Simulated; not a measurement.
# Hf (P6/mmm): a series of runs, part 2 of 2

Earlier steps stand in the parts before.

## (4) Relaxation of cell and atoms, PBEsol, target pressure 30 GPa, at which the enthalpy is minimised

input.yaml reads:

```yaml
crystal:
  lattice:
    - [4.962329544, 0.0, 0.0]
    - [-2.481164772, 4.297503447, 0.0]
    - [0.0, 0.0, 3.08623225]
  atoms:
    - { symbol: Hf, position: [0.0, 0.0, 0.0] }
    - { symbol: Hf, position: [0.3333333333, 0.6666666667, 0.5] }
    - { symbol: Hf, position: [0.6666666667, 0.3333333333, 0.5] }
hamiltonian:
  xc: pbesol
  pseudopotentials: { kind: paw }
kpoints:
  mp_grid: { grid: [6, 6, 9] }
scf:
  occupations: { method: fermi_dirac, width: 0.05 }
output:
  forces: true
  stress: true
  eigenvalues: true
  write_density: true
  write_potential: true
  elf: true
  volumetric_format: npy
relax:
  f_tol: 0.01
  max_steps: 40
  cell: { stress_tol: 0.05, p_target: 30.0 }
```

Potentials or basis: built-in PAW.

Started as:

```bash
> dft run input.yaml --threads 2 --pin off --max-ram 5632MiB --backend cpu --events-out ev --progress --plain --runs-dir out
```

What it wrote:

```text
Warning: RAYON_NUM_THREADS=2 ignored (pool sized by the plan → 2); use --threads N
Engine: dft, x86_64-unknown-linux-gnu
Pseudopotentials: kind: paw
Pseudopotential: Hf, paw, valence charge 26, recommended cutoff 420 eV (normal), Hf.paw
Functional definition: PBEsol
  exchange = pbesol_x
  correlation = pbesol_c
Crystal: 3 atoms, lattice volume = 65.816 Å³
Basis set: ecut = 420 eV, 1301 PW (Γ), exchange–correlation on 72×72×48 points (8 copies of the dense FFT grid, shifted against one another)
Bands: 47, of which v1, the nominal top of the filled ones, is band 39 counted from 1 (38 counted from 0)
[... 123 lines left out ...]
       -0.000000      29.999063       0.000000
        0.000000       0.000000      29.977162
  P = ⅓ Tr σ = 29.9918 GPa (299.918 kbar)
--- Band table (eV; the first three rows and the last of 35) ---
  k-point 0: bands = ["-36.2202", "-36.0375", "-35.8301", "-5.5009", "-5.5009", "-5.2318", "-5.2318", "-4.5659", "-4.1551", "-4.0596", "-3.9977", "-3.9977", "13.8442", "13.8480", "13.8777", "13.8777", "13.9112", "13.9112", "13.9599", "13.9669", "14.0027", "14.0167", "14.0167", "14.0795", "14.0795", "14.0926", "14.0926", "14.1026", "14.1026", "14.1105", "14.1661", "14.1669", "14.1751", "17.2849", "21.7585", "24.5004", "24.6122", "24.6122", "24.6643", "24.6643", "26.3612", "27.5524", "27.5524", "28.4117", "28.4117", "28.4222", "28.4222"]
  k-point 1: bands = ["-36.2080", "-36.0334", "-35.8223", "-5.4836", "-5.4836", "-5.1979", "-5.1979", "-4.6851", "-4.3042", "-4.1799", "-4.0075", "-4.0075", "13.8466", "13.8497", "13.8858", "13.8858", "13.9089", "13.9089", "13.9460", "13.9683", "14.0014", "14.0246", "14.0246", "14.0767", "14.0767", "14.0956", "14.0961", "14.0961", "14.1031", "14.1031", "14.1608", "14.1662", "14.1667", "17.6738", "22.2231", "24.1252", "24.1252", "24.3888", "24.3888", "25.1555", "26.8062", "27.4186", "27.4186", "28.2126", "28.2126", "28.9724", "28.9724"]
  k-point 2: bands = ["-36.1759", "-36.0239", "-35.8024", "-5.4393", "-5.4393", "-5.1072", "-5.1072", "-4.9739", "-4.6712", "-4.4754", "-4.0371", "-4.0371", "13.8526", "13.8539", "13.9035", "13.9035", "13.9073", "13.9073", "13.9155", "13.9717", "13.9979", "14.0444", "14.0444", "14.0608", "14.0706", "14.0706", "14.0936", "14.0936", "14.1160", "14.1160", "14.1294", "14.1656", "14.1664", "18.7211", "23.1090", "23.1090", "23.3007", "23.7323", "23.7323", "27.0226", "27.4462", "27.4462", "27.7069", "27.7069", "28.1370", "29.8915", "29.8915"]
  k-point 34: bands = ["-36.1057", "-35.8912", "-35.8912", "-5.8793", "-5.4210", "-5.4210", "-4.9844", "-4.7936", "-4.7936", "-4.6580", "-4.6580", "-3.9238", "13.8491", "13.8504", "13.8759", "13.8774", "13.8774", "13.9524", "13.9524", "14.0186", "14.0186", "14.0255", "14.0550", "14.0550", "14.0716", "14.0716", "14.0861", "14.0910", "14.0910", "14.1280", "14.1413", "14.1413", "14.1576", "20.8402", "22.8986", "22.8986", "23.6564", "23.7806", "23.7806", "25.5368", "25.5368", "26.7421", "26.7421", "28.9694", "29.4990", "30.8708", "33.3076"]
--- Relaxed structure (6 steps of the walk, 6 accepted, 1 SCFs on fresh bases) ---
  F+E_penalty+E_count = -46793.09517950 eV   max|allowed force component| = 2.220e-16 eV/Å   (the final SCF, on the basis selected at the relaxed cell)
  cell:  # Å, volume = 53.2288 Å³
    - [4.619501582607563, 6.519186060550625e-34, 0.0]
    - [-2.3097507913037814, 4.000605723360568, 0.0]
    - [0.0, 0.0, 2.8802231314214843]
  atoms:
    - { symbol: Hf, position: [4.800823038312895e-35, 6.535533642230621e-36, 0.0] }
    - { symbol: Hf, position: [0.3333333333333333, 0.6666666666666666, 0.5] }
    - { symbol: Hf, position: [0.6666666666666665, 0.3333333333333333, 0.5] }
```

Run time: 23 s. Hardware: 2 threads of Intel Xeon Platinum 8259CL at 2.50GHz (Skylake/Cascade Lake), shared host; peak memory 0.49 GiB.

What came out:

| Item | Value |
| --- | --- |
| Free energy | -46793.0952 eV |
| Relaxed volume | 17.74 Å³/atom |
| Relaxed cell | a = 4.620 Å, b = 4.620 Å, c = 2.880 Å, α = 90.00°, β = 90.00°, γ = 120.00° |
| Space group after relaxing (to 0.05 Å) | P6/mmm (No. 191) |
| Energy change on relaxing (the enthalpy is what falls) | +291.5 meV/atom |
| Ionic steps | 7 |
| Pressure after relaxing | 30.0 GPa |
| Band gap on the k mesh | none (metal or under the smearing width) |

The path:
```
step  energy change (eV)  largest force (eV/Å)  volume (Å³)
   1              0.0000                0.0000        65.82
   2              0.3624                0.0000        56.70
   3              1.0474                0.0000        52.34
   4              0.8644                0.0000        53.27
   5              0.8708                0.0000        53.23
   6              0.8712                0.0000        53.23
   7              0.8745                0.0000        53.23
```

Final structure:
```xyz
3
Lattice="4.6195 0.0000 0.0000 -2.3098 4.0006 0.0000 0.0000 0.0000 2.8802" Properties=species:S:1:pos:R:3 pbc="T T T"
Hf    0.0000    0.0000    0.0000
Hf    0.0000    2.6671    1.4401
Hf    2.3098    1.3335    1.4401
```

Levels at points of the mesh, in eV from the Fermi level:
| k point | band 35 | band 36 | band 37 | band 38 | band 39 | band 40 | band 41 | band 42 | band 43 | band 44 |
| --- | --- | --- | --- | --- | --- | --- | --- | --- | --- | --- |
| (0.00, 0.00, 0.00) | -3.39 | -0.64 | -0.53 | -0.53 | -0.48 | -0.48 | 1.22 | 2.41 | 2.41 | 3.27 |
| (0.00, -0.50, 0.00) | -4.53 | -4.28 | -0.83 | -0.83 | -0.62 | 0.00 | 0.98 | 1.57 | 2.22 | 3.49 |

Caveat: the volume moved by over 15 %; the plane-wave basis is chosen anew once the cell has moved, so the energies of steps on either side of that aren't comparable; the PAW data sets come from PBE, with cores solved anew for the run's functional, which leaves a small shift of forces and pressure. Spin-orbit coupling is left out, which matters for the levels of Hf.

## (5) Summary

| cell | target pressure (GPa) | gap on the mesh (eV) | pressure (GPa) |
| --- | --- | --- | --- |
| relaxed to 10 GPa | 10 | none | 10.0 |
| relaxed to 20 GPa | 20 | none | 20.0 |
| relaxed to 30 GPa | 30 | none | 30.0 |

Alike in all rows: task relaxation of cell and atoms; level PBEsol; potentials or basis built-in PAW; no spin polarisation; k mesh 6 × 6 × 9; cutoff (eV) 420; smearing fermi-dirac 0.05 eV.

Caveats: the plane-wave basis is chosen anew once the cell has moved, so the energies of steps on either side of that aren't comparable; the PAW data sets come from PBE, with cores solved anew for the run's functional, which leaves a small shift of forces and pressure; the volume moved by over 15 % (some runs).

Absolute energies hang on the potentials; compare differences alone.
